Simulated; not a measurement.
A plane-wave DFT run (scalar-relativistic PAW potentials unless the input names others): input and command.

```yaml
crystal:
  lattice:
    - [2.5043488508, 0.0, 0.0]
    - [-1.2521744254, 2.1688297247, 0.0]
    - [0.0, 0.0, 29.0381882991]
  atoms:
    - { symbol: B, position: [0.6666666667, 0.3333333333, 0.258280576] }
    - { symbol: "N", position: [0.3333333333, 0.6666666667, 0.258280576] }
    - { symbol: B, position: [0.3333333333, 0.6666666667, 0.379140288] }
    - { symbol: "N", position: [0.6666666667, 0.3333333333, 0.379140288] }
    - { symbol: B, position: [0.6666666667, 0.3333333333, 0.5] }
    - { symbol: "N", position: [0.3333333333, 0.6666666667, 0.5] }
    - { symbol: B, position: [0.3333333333, 0.6666666667, 0.620859712] }
    - { symbol: "N", position: [0.6666666667, 0.3333333333, 0.620859712] }
    - { symbol: B, position: [0.6666666667, 0.3333333333, 0.741719424] }
    - { symbol: "N", position: [0.3333333333, 0.6666666667, 0.741719424] }
basis:
  xc_grid: 3
kpoints:
  mp_grid: { grid: [12, 12, 1] }
hamiltonian:
  xc: rpbe
scf:
  occupations: { method: gaussian, width: 0.05 }
output:
  forces: true
  eigenvalues: true
relax:
  adjacent_minimum: "off"
  f_tol: 0.02
  max_steps: 60
efield:
  axis: 3
  dipole_correction: true
  ramp_width: 0.04
```

```bash
dft run input.yaml --threads 1 --pin off --max-ram 2560MiB --backend cpu --events-out ev --progress --plain --runs-dir out
```

Abridged log:
```
Basis set: ecut = 420 eV, 3067 PW (Γ), exchange–correlation on 54×54×600 points (27 copies of the dense FFT grid, shifted against one another)
Bands: 30, of which v1, the nominal top of the filled ones, is band 20 counted from 1 (19 counted from 0)
Symmetry: 6 space group operations
k-points: 19 of 144 (time reversal used)
SCF iter   1: F=—  HF=-2725.120611 eV  |F-HF|=—  |Δ(HF+E_count)|=         —  Δρ=2.56e-3  dr2=8.50e-3  ethr=1.77e-3  p=0.000 e·Å  D=5.73e-14 V/Å  ΔV_dip= 0.00 eV  dr2_dipole=8.93e-8  V_vac-E_F(+/−)=3.13/3.13 eV  ⟨swp⟩=10.2  Hψ=3565  notcnv=0  defer=5
efield: sawtooth ramp at fractional position 0.9800 (placed from the atoms, in the widest stretch of the axis that holds none; the zero of the levels goes with the place), width 0.0400; the density the first Hamiltonian is built on has a dipole p = 0.000 e·Å; the dipole correction subtracts the counter field D = 5.73e-14 V/Å, which shifts the + side's vacuum level by  0.00 eV against the − side's; the planar-averaged density in the ramp window peaks in size at 1.3e-4 e/Å³
SCF iter   2: F=—  HF=-2725.124342 eV  |F-HF|=—  |Δ(HF+E_count)|=   3.73e-3  Δρ=1.45e-3  dr2=1.72e-3  ethr=2.13e-5  p= 0.000 e·Å  D=-9.92e-5 V/Å  ΔV_dip=0.00 eV  dr2_dipole=3.05e-8  V_vac-E_F(+/−)=3.34/3.34 eV  ⟨swp⟩=2.2  Hψ=1111  notcnv=0  defer=61
SCF iter   3: F=—  HF=-2725.125999 eV  |F-HF|=—  |Δ(HF+E_count)|=   1.66e-3  Δρ=3.48e-4  dr2=2.12e-4  ethr=4.29e-6  p=0.000 e·Å  D=5.49e-5 V/Å  ΔV_dip= 0.00 eV  dr2_dipole=1.50e-8  V_vac-E_F(+/−)=3.46/3.46 eV  ⟨swp⟩=2.7  Hψ=938  notcnv=0  defer=61
SCF iter   4: F=—  HF=-2725.126089 eV  |F-HF|=—  |Δ(HF+E_count)|=   8.97e-5  Δρ=1.18e-4  dr2=1.70e-5  ethr=5.31e-7  p=0.000 e·Å  D=1.91e-5 V/Å  ΔV_dip= 0.00 eV  dr2_dipole=1.01e-9  V_vac-E_F(+/−)=3.47/3.47 eV  ⟨swp⟩=2.3  Hψ=969  notcnv=0  defer=63
SCF iter   5: F=-2725.126104 eV  HF=-2725.126100 eV  |F-HF|=4.64e-6  |Δ(HF+E_count)|=   1.08e-5  Δρ=3.51e-5  dr2=1.51e-6  ethr=4.25e-8  p=0.000 e·Å  D=2.21e-6 V/Å  ΔV_dip= 0.00 eV  dr2_dipole=4.38e-12  V_vac-E_F(+/−)=3.47/3.47 eV  ⟨swp⟩=2.0  Hψ=784  notcnv=0  defer=63
SCF iter   6: F=-2725.126105 eV  HF=-2725.126105 eV  |F-HF|=1.44e-8  |Δ(HF+E_count)|=   5.04e-6  Δρ=4.99e-6  dr2=2.98e-8  ethr=3.77e-9  p=0.000 e·Å  D=4.99e-6 V/Å  ΔV_dip= 0.00 eV  dr2_dipole=1.45e-10  V_vac-E_F(+/−)=3.47/3.47 eV  ⟨swp⟩=10.7  Hψ=2799  notcnv=0
SCF iter   7: F=-2725.126105 eV  HF=-2725.126105 eV  |F-HF|=1.56e-9  |Δ(HF+E_count)|=   2.78e-8  Δρ=2.50e-6  dr2=7.39e-9  ethr=7.45e-11  p= 0.000 e·Å  D=-1.04e-6 V/Å  ΔV_dip=0.00 eV  dr2_dipole=6.55e-12  V_vac-E_F(+/−)=3.47/3.47 eV  ⟨swp⟩=3.3  Hψ=1820  notcnv=0
SCF iter   8: F=-2725.126105 eV  HF=-2725.126105 eV  |F-HF|=4.75e-10  |Δ(HF+E_count)|=   1.60e-9  Δρ=3.76e-7  dr2=2.03e-10  ethr=1.85e-11  p= 0.000 e·Å  D=-7.95e-7 V/Å  ΔV_dip=0.00 eV  dr2_dipole=4.06e-12  V_vac-E_F(+/−)=3.47/3.47 eV  ⟨swp⟩=2.4  Hψ=1744  notcnv=0
SCF 1 converged in 8 iterations: F = -2725.126105 eV  dr2 = 2.03e-10
relax step   1: F+E_penalty+E_count = -2725.12610471 eV  Δ(F+E_penalty+E_count) = +0.000e0 eV  max|allowed force component| = 5.944e-2 eV/Å  Δτ_max = 0.0000 Å  (8 SCF iters, dr2 threshold 1.00e-5 eV, accepted)
Initial density: handed on by an earlier stage of this run
Initial wavefunctions: those handed on with the density
   ...
SCF iter   1: F=—  HF=-2725.722449 eV  |F-HF|=—  |Δ(HF+E_count)|=         —  Δρ=2.96e-2  dr2=1.55e0  ethr=3.10e-3  p=0.000 e·Å  D=4.05e-7 V/Å  ΔV_dip= 0.00 eV  dr2_dipole=9.57e-9  V_vac-E_F(+/−)=3.51/3.51 eV  ⟨swp⟩=5.4  Hψ=2144  notcnv=0  defer=38
efield: sawtooth ramp at fractional position 0.9800 (handed on by an earlier solve), width 0.0400; the density the first Hamiltonian is built on has a dipole p = 0.000 e·Å; the dipole correction subtracts the counter field D = 4.05e-7 V/Å, which shifts the + side's vacuum level by  0.00 eV against the − side's; the planar-averaged density in the ramp window peaks in size at 8.2e-6 e/Å³
SCF iter   2: F=—  HF=-2725.306033 eV  |F-HF|=—  |Δ(HF+E_count)|=   4.16e-1  Δρ=1.23e-2  dr2=1.48e-1  ethr=3.10e-3  p= 0.000 e·Å  D=-3.48e-5 V/Å  ΔV_dip=0.00 eV  dr2_dipole=7.37e-8  V_vac-E_F(+/−)=4.22/4.22 eV  ⟨swp⟩=2.8  Hψ=1055  notcnv=0  defer=74
SCF iter   3: F=—  HF=-2725.286164 eV  |F-HF|=—  |Δ(HF+E_count)|=   1.99e-2  Δρ=3.27e-3  dr2=1.52e-2  ethr=3.69e-4  p=0.000 e·Å  D=1.28e-4 V/Å  ΔV_dip= 0.00 eV  dr2_dipole=6.04e-8  V_vac-E_F(+/−)=3.89/3.89 eV  ⟨swp⟩=3.2  Hψ=910  notcnv=0  defer=76
SCF iter   4: F=—  HF=-2725.286087 eV  |F-HF|=—  |Δ(HF+E_count)|=   7.70e-5  Δρ=6.20e-4  dr2=5.06e-4  ethr=3.79e-5  p= 0.000 e·Å  D=-1.55e-4 V/Å  ΔV_dip=0.00 eV  dr2_dipole=1.13e-7  V_vac-E_F(+/−)=3.44/3.43 eV  ⟨swp⟩=2.7  Hψ=1024  notcnv=0  defer=78
SCF iter   5: F=—  HF=-2725.286063 eV  |F-HF|=—  |Δ(HF+E_count)|=   2.45e-5  Δρ=2.40e-4  dr2=6.50e-5  ethr=1.26e-6  p= 0.000 e·Å  D=-1.85e-5 V/Å  ΔV_dip=0.00 eV  dr2_dipole=1.15e-9  V_vac-E_F(+/−)=3.43/3.43 eV  ⟨swp⟩=2.0  Hψ=852  notcnv=0  defer=78
SCF iter   6: F=—  HF=-2725.286059 eV  |F-HF|=—  |Δ(HF+E_count)|=   3.64e-6  Δρ=4.97e-5  dr2=3.99e-6  ethr=1.62e-7  p=0.000 e·Å  D=3.49e-5 V/Å  ΔV_dip= 0.00 eV  dr2_dipole=6.29e-9  V_vac-E_F(+/−)=3.42/3.42 eV  ⟨swp⟩=2.0  Hψ=882  notcnv=0  defer=78
SCF iter   7: F=—  HF=-2725.286061 eV  |F-HF|=—  |Δ(HF+E_count)|=   1.77e-6  Δρ=1.30e-5  dr2=2.14e-7  ethr=9.98e-9  p=0.000 e·Å  D=2.13e-6 V/Å  ΔV_dip= 0.00 eV  dr2_dipole=1.24e-11  V_vac-E_F(+/−)=3.42/3.42 eV  ⟨swp⟩=2.4  Hψ=775  notcnv=0  defer=78
SCF iter   8: F=-2725.286061 eV  HF=-2725.286061 eV  |F-HF|=4.25e-9  |Δ(HF+E_count)|=   1.43e-7  Δρ=3.54e-6  dr2=1.49e-8  ethr=2.50e-10  p=0.000 e·Å  D=4.89e-9 V/Å  ΔV_dip= 0.00 eV  dr2_dipole=3.84e-14  V_vac-E_F(+/−)=3.42/3.42 eV  ⟨swp⟩=15.2  Hψ=3369  notcnv=0
SCF 9 converged in 8 iterations: F = -2725.286061 eV  dr2 = 1.49e-8
relax step   9: F+E_penalty+E_count = -2725.28606106 eV  Δ(F+E_penalty+E_count) = -7.598e-3 eV  max|allowed force component| = 1.430e-2 eV/Å  Δτ_max = 0.1932 Å  (8 SCF iters, accepted)
SCF converged after 8 iterations
Free energy (F): -2725.286061 eV
Harris-Foulkes:  -2725.286061 eV  (|F-HF|=4.25e-9)
Internal energy: -2725.286061 eV  (E = F + TS)
E sigma→0 (E₀):  -2725.286061 eV
Fermi energy:    2.626161 eV
Dipole field:    D = 0.000000 V/Å  (p = 0.000000 e·Å, saw-weighted, corrected)
Work function:   Φ+ = 3.4206 eV   Φ− = 3.4206 eV
Levels:          The Fermi level and band energies are counted from a zero that moves with the ramp; work functions are not
--- Forces (eV/Å), atoms counted from 1 ---
  atom   1  B      0.00000000     0.00000000    -0.00171467
  atom   2  N      0.00000000     0.00000000    -0.01178875
  atom   3  B      0.00000000     0.00000000    -0.01425997
  atom   4  N      0.00000000     0.00000000     0.00711444
  atom   5  B      0.00000000     0.00000000     0.00000232
  atom   6  N      0.00000000     0.00000000    -0.00001421
  atom   7  B      0.00000000     0.00000000     0.01429452
  atom   8  N      0.00000000     0.00000000    -0.00714179
  atom   9  B      0.00000000     0.00000000     0.00169603
  atom  10  N      0.00000000     0.00000000     0.01179816
--- Relaxed structure (9 steps of the walk, 9 accepted, 0 SCFs on fresh bases) ---
  F+E_penalty+E_count = -2725.28606106 eV   max|allowed force component| = 1.430e-2 eV/Å
  atoms:
    - { symbol: B, position: [0.66666666, 0.33333333, 0.20503370] }
    - { symbol: N, position: [0.33333333, 0.66666666, 0.20505898] }
    - { symbol: B, position: [0.33333333, 0.66666666, 0.35503964] }
    - { symbol: N, position: [0.66666666, 0.33333333, 0.35501716] }
    - { symbol: B, position: [0.66666666, 0.33333333, 0.50000156] }
    - { symbol: N, position: [0.33333333, 0.66666666, 0.50000158] }
    - { symbol: B, position: [0.33333333, 0.66666666, 0.64495817] }
    - { symbol: N, position: [0.66666666, 0.33333333, 0.64498072] }
    - { symbol: B, position: [0.66666666, 0.33333333, 0.79496688] }
    - { symbol: N, position: [0.33333333, 0.66666666, 0.79494156] }
```

Apart from outputs and empty bands, the input differs from a reference run on usual settings in basis.xc_grid: not typed → 3; hamiltonian.xc: "pbesol" → "rpbe"; basis.ecutwfc: 420 → not typed. The reference, at the same start, ended its own course with largest force 0.012 eV/Å, gap on the mesh 4.30 eV. This run converged in 79 SCF iterations over all its steps (reference: 14) with a total energy on another zero, largest force 0.014 eV/Å, gap on the mesh 4.54 eV.

Time: 120 s on 1 thread of Arm Neoverse V1 (shared host), peak memory 0.41 GiB.